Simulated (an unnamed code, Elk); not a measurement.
**Density of states of TiNi**

```
Ti Ni
1.0
     2.98807    0.00000    0.00000
     0.00000    2.98807    0.00000
     0.00000    0.00000    2.98807
Ti Ni
1 1
Direct
  0.50000 0.50000 0.50000
  0.00000 0.00000 0.00000
```

The cell is the one relaxed in the Materials Project (mp-571), not relaxed further here; entries there can be hypothetical.

Spin polarisation is left out, and whether a magnetic state lies lower isn't shown here.

Computed with DFT, PBE, all-electron APW+lo, Dirac cores, scalar-relativistic bands in Elk 11.2.3 with local patches.

Settings: a Γ-centred 10×10×10 k mesh, Fermi–Dirac smearing of 0.0816 eV, R·Kmax = 8 on the mean sphere radius, lmax = 10, no spin polarisation; the unnamed code's LAPW agrees with Elk's plain run of this crystal in finding no gap (where the two part, Elk's levels and gaps are left out).

Question: Which of the resolved shells contributes most within 0.3 eV of the Fermi level?

Answer: Ti d, with 44 % of all states there; Ni d follows with 30 %.

Question: Where is the centre of the filled Ni d states between -15 eV and the top of the filled states?

Answer: -2.35 eV from the Fermi level.

Question: Tabulate the density of states.

Answer: States per eV and cell, averaged over 0.6 eV, from -5.5 to 3.5 eV, with energies (bin centres) from the Fermi level; empty bins are left out. The partial columns, the largest 3 alone, are parts inside the muffin-tin spheres by angular momentum, or the part between the spheres (interstitial), summed over atoms of an element.
```json
{"E (eV)": "-5.3", "total": "0.39", "Ni d": "0.02", "Ti d": "0.01", "interstitial": "0.20"}
{"E (eV)": "-4.8", "total": "0.80", "Ni d": "0.11", "Ti d": "0.07", "interstitial": "0.35"}
{"E (eV)": "-4.2", "total": "1.14", "Ni d": "0.28", "Ti d": "0.17", "interstitial": "0.42"}
{"E (eV)": "-3.6", "total": "2.90", "Ni d": "1.45", "Ti d": "0.40", "interstitial": "0.76"}
{"E (eV)": "-3.0", "total": "3.73", "Ni d": "2.54", "Ti d": "0.39", "interstitial": "0.64"}
{"E (eV)": "-2.4", "total": "6.20", "Ni d": "4.72", "Ti d": "0.55", "interstitial": "0.74"}
{"E (eV)": "-1.9", "total": "4.16", "Ni d": "3.01", "Ti d": "0.34", "interstitial": "0.56"}
{"E (eV)": "-1.3", "total": "0.84", "Ni d": "0.44", "Ti d": "0.11", "interstitial": "0.18"}
{"E (eV)": "-0.7", "total": "1.65", "Ni d": "0.91", "Ti d": "0.34", "interstitial": "0.24"}
{"E (eV)": "-0.1", "total": "2.74", "Ni d": "0.93", "Ti d": "1.08", "interstitial": "0.50"}
{"E (eV)": "0.5", "total": "3.07", "Ni d": "0.75", "Ti d": "1.56", "interstitial": "0.56"}
{"E (eV)": "1.0", "total": "2.49", "Ni d": "0.28", "Ti d": "1.68", "interstitial": "0.40"}
{"E (eV)": "1.6", "total": "1.97", "Ni d": "0.20", "Ti d": "1.44", "interstitial": "0.25"}
{"E (eV)": "2.2", "total": "3.27", "Ni d": "0.40", "Ti d": "2.50", "interstitial": "0.30"}
{"E (eV)": "2.8", "total": "1.32", "Ni d": "0.16", "Ti d": "0.97", "interstitial": "0.14"}
{"E (eV)": "3.3", "total": "0.43", "Ni d": "0.04", "Ti d": "0.28", "interstitial": "0.07"}
```

Wall times with 2 atoms in the input: unnamed code, 31 s, on one thread (processor not recorded). Time covers all that its run computed. The unnamed code was a development build.
